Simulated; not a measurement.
**LiC: a line through a two-coordinate scan**

One line of a two-coordinate grid on LiC (Immm, No. 71; 4 atoms in the cell): volume per atom at fixed shape is varied, at shift of Li1 along [0 0 1] = 0.000 Å.

Method: DFT PBE, scalar-relativistic, plane waves, PAW.

41 further runs of the same task are left out: 41 set aside as unsound or not needed.

### Step 1. The system as given

Symmetry: Immm, No. 71, orthorhombic system. Conventional cell: a = 3.631 Å, b = 4.830 Å, c = 5.372 Å, α = 90.00°, β = 90.00°, γ = 90.00°. Around Li (site symmetry mm2) lie 6 C at 2.20 to 2.38 Å. C (site symmetry m2m) has 1 C at 1.26 Å as nearest neighbours.

As a file:

```
Li C
1.0
    -1.81541    2.41519    2.68594
     1.81541   -2.41519    2.68594
     1.81541    2.41519   -2.68594
Li C
2 2
Direct
  0.73806 0.23806 0.50000
  0.26194 0.76194 0.50000
  0.13019 0.00000 0.13019
  0.86981 0.00000 0.86981
```

This cell was relaxed beforehand with the same method: volume 11.78 Å³/atom, gap on the mesh 3.31 eV.

### Step 2. What is varied

Atoms count from 1 in the order of the input.

The energy is mapped over a free internal coordinate and the cell.

- shift of Li1 along [0 0 1], its symmetry partners moved as symmetry demands (measured in the relaxed cell): 9 values from −0.150 to 0.150 Å
- volume per atom at fixed shape: 9 values from 10.835 to 12.719 Å³

Nothing else is relaxed (all other coordinates fixed). Energies count from the relaxed crystal. Points are written as (first, second).

### Step 3. Grid point (0.000 Å, 10.835 Å³)

File input.yaml:

```yaml
crystal:
  lattice:
    - [-1.765654277, 2.3489885535, 2.612319613]
    - [1.765654277, -2.3489885535, 2.612319613]
    - [1.765654277, 2.3489885535, -2.612319613]
  atoms:
    - { symbol: Li, position: [0.7380576949, 0.2380576949, 0.5] }
    - { symbol: Li, position: [0.2619423051, 0.7619423051, 0.5] }
    - { symbol: C, position: [0.1301893309, 0.0, 0.1301893309] }
    - { symbol: C, position: [0.8698106691, 0.0, 0.8698106691] }
basis:
  ecutwfc: 520.0
kpoints:
  mp_grid: { grid: [8, 8, 8] }
hamiltonian:
  xc: pbe
scf:
  occupations: { method: gaussian, width: 0.05 }
output:
  forces: true
  stress: true
  eigenvalues: true
  write_density: true
  write_potential: true
  elf: true
  volumetric_format: npy
```

Command:

```sh
> dft run input.yaml --threads 1 --pin off --max-ram 2048MiB --backend cpu --events-out ev --progress --plain --runs-dir out
```

The session goes on with these runs: the other points of the line.

Before running it: what results should come out? Wanted: for each run, volume per atom at fixed shape; energy; slope; pressure; largest force on an atom.

**Answer**, as computed:

| volume per atom at fixed shape (Å³) | step | energy (meV/atom) | slope (meV/atom per Å³) | pressure (GPa) | band gap on the k-mesh (eV) | largest force on an atom (eV/Å) |
| --- | --- | --- | --- | --- | --- | --- |
| 10.835 | 3 | 21.2 | −48 | 7.7 | 3.347 | 2.63 |
| 11.070 | 4 | 11.5 | −34 | 5.5 | 3.340 | 1.91 |
| 11.306 | 5 | 4.9 | −22 | 3.5 | 3.332 | 1.23 |
| 11.541 | – | 1.2 | −10 | 1.6 | 3.323 | 0.59 |
| 11.777 | – | 0.0 | 0 | 0.0 | 3.314 | 0.00 |
| 12.012 | 6 | 1.2 | 10 | −1.6 | 3.305 | 0.56 |
| 12.248 | 7 | 4.5 | 19 | −3.0 | 3.296 | 1.08 |
| 12.483 | 8 | 9.9 | 26 | −4.2 | 3.286 | 1.57 |
| 12.719 | 9 | 17.0 | 34 | −5.4 | 3.276 | 2.04 |

Energies count from the relaxed crystal. Rows without a step come from runs not printed here or follow by symmetry. Slopes come from the forces (and the stress, where the cell changes), not from differences of energies.

**Reading.** Along the line the energy is lowest at 11.777 Å³, 0.0 meV/atom from the zero. A fit to energies and slopes at the lowest point and its two neighbours puts the minimum at 11.7708 Å³, with a curvature of about 43 meV/atom per (Å³)². V·d²E/dV² there is about 80 GPa, a bulk modulus under this line's constraint. The highest point computed, at 10.835 Å³, lies 21.2 meV/atom above the lowest. This is one cut through a surface in two coordinates; it holds the lowest point sampled, which need not be a minimum.

The gaps are Kohn-Sham values of a semilocal functional, not quasiparticle or optical gaps. Such gaps usually fall short of the measured ones.

Run times: 9 timed runs behind this (inputs of 4 atoms) took 3.7 s to 5.4 min of wall time each (median 4 s), on one thread of Arm Neoverse V1. For example: PBE single point (7 runs), 3.7 to 5 s each; PBE cell relaxation, 15 s. Each time covers all that its run computed. The hosts were shared, and the program was a development build.
